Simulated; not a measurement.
Input file:

```yaml
crystal:
  lattice:
    - [2.753200661, -2.7530708225, 0.0]
    - [2.753200661, 2.7530708225, 0.0]
    - [0.0, 0.0, 3.8935850867]
  atoms:
    - { symbol: Ca, position: [0.5, 0.5, 0.0] }
    - { symbol: Ti, position: [0.0, 0.0, 0.5] }
    - { symbol: O, position: [0.0, 0.0, 0.0] }
    - { symbol: O, position: [0.0, 0.5, 0.5] }
    - { symbol: O, position: [0.5, 0.0, 0.5] }
basis:
  ecutwfc: 420
kpoints:
  mp_grid: { grid: [8, 8, 8] }
  band_path:
    path:
      - [[0.0, 0.0, 0.0], [0.0, 0.49999729, 0.0], [0.4999973, 0.50002087, 0.0], [0.0, 0.0, 0.0], [0.4999973, 0.50002087, 0.50000541], [0.0, 0.49999729, 0.0]]
      - [[0.4999973, 0.50002087, 0.50000541], [0.4999973, 0.50002087, 0.0]]
    npoints: 14
hamiltonian:
  xc: pbe
  hubbard: { sites: [{ species: Ti, l: d, u_eff: 4.0 }] }
scf:
  occupations: { method: gaussian, width: 0.02 }
  n_extra_bands: 12
output:
  forces: true
  stress: true
  eigenvalues: true
  populations: true
  dos: { projected: true, de: 0.02, nscf_kmesh: { grid: [12, 12, 12] } }
  bader: true
```

Run as
```bash
dft run input.yaml --threads 2 --pin off --max-ram 5120MiB --backend cpu --events-out ev --progress --plain --runs-dir out
```

These are results of DFT PBE+U, scalar-relativistic, plane waves, PAW, not measurements.

From the run's log, abridged:

```
Warning: 40 symmetry operations that the atoms keep within the bar at which the run's group was sought (crystal.symmetry.tolerance 1.0e-5, or twice it) were not taken beside the 8 unitary ones that the detection took (of a slab, those that keep its plane). ...
Ca: projections on atomic orbitals take those of the free atom [Ne] 3s2 3p6 4s2, of charge +0.00 (hamiltonian.pseudopotentials.projection_atoms); the dataset's partial waves leave at most 2.9e-7 of an orbital's norm unspanned inside its sphere
Ti: projections on atomic orbitals take those of the free atom [Ne] 3s2 3p6 3d2 4s2, of charge +0.00 (hamiltonian.pseudopotentials.projection_atoms); the dataset's partial waves leave at most 4.1e-7 of an orbital's norm unspanned inside its sphere
O: projections on atomic orbitals take those of the free atom [He] 2s2 2p4, of charge +0.00 (hamiltonian.pseudopotentials.projection_atoms); the dataset's partial waves leave at most 1.9e-8 of an orbital's norm unspanned inside its sphere
scf.n_extra_bands = 12 over 20 filled bands (N_el = 40.0): the run solves 32 bands
Pseudopotentials: kind: paw
Pseudopotential: Ca, paw, valence charge 10, recommended cutoff 420 eV (normal)
Pseudopotential: Ti, paw, valence charge 12, recommended cutoff 420 eV (normal)
Pseudopotential: O, paw, valence charge 6, recommended cutoff 420 eV (normal)
Functional definition: PBE
Crystal: 5 atoms, lattice volume = 59.025 Å³
Basis set: ecut = 420 eV, 1189 PW (Γ), exchange–correlation on 54×54×54 points (8 copies of the dense FFT grid, shifted against one another)
Bands: 32, of which v1, the nominal top of the filled ones, is band 20 counted from 1 (19 counted from 0)
Symmetry: 8 space group operations
Space group: Cmmm (ITA 65), of the structure as read, at distance tolerance 3.9e-5 Å
k-points: 105 of 512
Initial density: superposition of atomic densities (chi_scale 0.1, normalization cell, long waves of neutral atoms under a Hubbard term (reshape's long-wave potential 0.00 eV rms, cloud 2.42 Å wide))
Initial wavefunctions: pseudopotential atomic-orbital guess
Functional: x = pbe(κ = 0.804, μ = 0.21951497), c = pbe(β = 0.06672455)
SCF iter   1: F=—  HF=-6023.872512 eV  |F-HF|=—  |Δ(HF+E_count)|=         —  Δρ=6.51e-2  dr2=2.71e0  ethr=3.10e-3  ⟨swp⟩=6.6  Hψ=17519  notcnv=0  defer=11
SCF iter   2: F=—  HF=-6023.340739 eV  |F-HF|=—  |Δ(HF+E_count)|=   5.32e-1  Δρ=3.49e-2  dr2=4.87e-1  ethr=3.10e-3  ⟨swp⟩=2.3  Hψ=6686  notcnv=0  defer=440
SCF iter   3: F=—  HF=-6023.317682 eV  |F-HF|=—  |Δ(HF+E_count)|=   2.31e-2  Δρ=1.61e-2  dr2=1.42e-1  ethr=1.22e-3  ⟨swp⟩=2.7  Hψ=6015  notcnv=0  defer=447
SCF iter   4: F=—  HF=-6023.332696 eV  |F-HF|=—  |Δ(HF+E_count)|=   1.50e-2  Δρ=5.98e-3  dr2=1.27e-2  ethr=3.56e-4  ⟨swp⟩=2.8  Hψ=6215  notcnv=0  defer=459
SCF iter   5: F=—  HF=-6023.338271 eV  |F-HF|=—  |Δ(HF+E_count)|=   5.58e-3  Δρ=1.14e-3  dr2=6.67e-4  ethr=3.17e-5  ⟨swp⟩=2.4  Hψ=5261  notcnv=0  defer=585
SCF iter   6: F=—  HF=-6023.338845 eV  |F-HF|=—  |Δ(HF+E_count)|=   5.75e-4  Δρ=2.33e-4  dr2=2.88e-5  ethr=1.67e-6  ⟨swp⟩=2.0  Hψ=4348  notcnv=0  defer=589
SCF iter   7: F=—  HF=-6023.338886 eV  |F-HF|=—  |Δ(HF+E_count)|=   4.10e-5  Δρ=6.97e-5  dr2=3.43e-6  ethr=7.20e-8  ⟨swp⟩=2.5  Hψ=4973  notcnv=0  defer=589
SCF iter   8: F=—  HF=-6023.338887 eV  |F-HF|=—  |Δ(HF+E_count)|=   1.15e-6  Δρ=6.18e-5  dr2=1.83e-6  ethr=8.57e-9  ⟨swp⟩=2.0  Hψ=3992  notcnv=0  defer=589
SCF iter   9: F=-6023.338887 eV  HF=-6023.338887 eV  |F-HF|=2.89e-8  |Δ(HF+E_count)|=   3.37e-7  Δρ=1.23e-5  dr2=7.01e-8  ethr=2.50e-10  ⟨swp⟩=8.5  Hψ=17343  notcnv=0
SCF 1 converged in 9 iterations: F = -6023.338887 eV  dr2 = 7.01e-8
SCF converged after 9 iterations
Free energy (F): -6023.338887 eV
Harris-Foulkes:  -6023.338887 eV  (|F-HF|=2.89e-8)
Internal energy: -6023.338887 eV  (E = F + TS)
E sigma→0 (E₀):  -6023.338887 eV
Fermi energy:    10.370385 eV
--- Per-component energies (eV) ---
  E_band       = -295.906716
  E_kinetic    = 1077.143662
  E_local      = -2485.097597  (includes V_loc(G=0)·N_el)
  E_nonlocal   = 207.434380
  E_hartree    = 909.515234
  E_xc         = -459.606161
  E_vxc        = -580.267611  (∫ρ·V_xc dr)
  E_hubbard    = 3.372511  (on-site DFT+U / exact-exchange correction)
  E_vhub       = 2.319037  (the Hubbard potential's part of the band-sum identity)
  E_paw        = -2376.298445  (= ΣΔE_a)
  E_vpaw       = -336.483317  (= ΣTr[D̂ρ^β])
  E_aug_tail   = 0.007637  (compensation charges beyond the density's cutoff)
  E_ewald      = -2899.810109
  E_smearing   =  0.000000  (= −TS)
--- Forces (eV/Å), atoms counted from 1 ---
  atom   1  Ca     0.00000000     0.00000000     0.00000000
  atom   2  Ti     0.00000000     0.00000000     0.00000000
  atom   3  O      0.00000000     0.00000000     0.00000000
  atom   4  O      0.00000000     0.00000000     0.00000000
  atom   5  O      0.00000000     0.00000000     0.00000000
--- Stress (GPa, compression-positive) ---
        0.012711       0.000000       0.000000
        0.000000       0.021767       0.000000
        0.000000       0.000000       0.014294
  P = ⅓ Tr σ = 0.0163 GPa (0.163 kbar)
--- Band table (eV; the first three rows and the last of 105) ---
  k-point 0: bands = ["-48.3254", "-30.2783", "-24.5347", "-24.5346", "-24.5346", "-11.2331", "-11.2331", "-11.2331", "-8.4271", "-7.2436", "-7.2434", "6.0025", "6.0026", "6.0027", "8.0165", "8.0166", "8.0168", "8.6555", "8.6557", "8.6557", "11.5523", "11.5523", "11.5524", "13.2249", "13.2250", "13.8868", "13.8869", "14.2356", "15.4939", "15.4940", "15.4940", "24.6122"]
  k-point 1: bands = ["-48.3252", "-30.2776", "-24.5437", "-24.5343", "-24.5342", "-11.2666", "-11.2312", "-11.2312", "-8.3383", "-7.2388", "-7.2107", "5.8228", "6.0203", "6.0204", "7.8445", "7.8446", "7.8874", "8.1667", "8.5779", "8.5782", "11.5755", "11.8433", "11.8434", "13.2529", "13.6455", "14.0758", "14.0948", "14.5936", "15.4582", "15.5970", "15.5971", "23.3252"]
  k-point 2: bands = ["-48.3246", "-30.2757", "-24.5655", "-24.5333", "-24.5332", "-11.3438", "-11.2268", "-11.2268", "-8.1178", "-7.2273", "-7.1365", "5.3767", "6.0796", "6.0797", "7.2905", "7.4311", "7.4312", "7.6021", "8.4681", "8.4685", "11.6331", "12.4638", "12.4639", "13.2881", "14.3085", "14.5414", "14.6865", "15.3700", "15.5455", "15.8494", "15.8494", "21.6674"]
  k-point 104: bands = ["-48.3219", "-30.2618", "-24.5917", "-24.5917", "-24.5917", "-11.2978", "-11.2978", "-11.2978", "-6.9797", "-6.9795", "-6.9794", "4.3432", "4.9105", "4.9107", "5.0629", "5.0630", "5.0631", "9.1884", "9.1884", "9.1885", "13.7481", "13.7482", "13.7482", "14.7763", "14.7764", "14.7765", "16.0504", "16.0504", "17.3810", "17.3812", "17.4950", "22.0841"]
Occupation matrices written to <dir>
--- Löwdin populations: 5 sites ---
  site symbol q [e]
     0     Ca      8.2952
     1     Ti     10.6346
     2      O      6.9088
     3      O      6.9088
     4      O      6.9088
  spilling = 0.008594 (of n_electrons = 40.000000)
--- Bader charges: 5 sites ---
  site symbol charge [e]  shift [e]
     0     Ca      1.6071     0.0001
     1     Ti      2.3789     0.0043
     2      O     -1.3287     0.0014
     3      O     -1.3287     0.0014
     4      O     -1.3287     0.0014
  estimated error of the sums over rays = 3.7e-4 e
```

Self-consistency was reached.

It took 38 s on 2 threads of Arm Neoverse V1, with other jobs on the host, peak memory 0.75 GiB.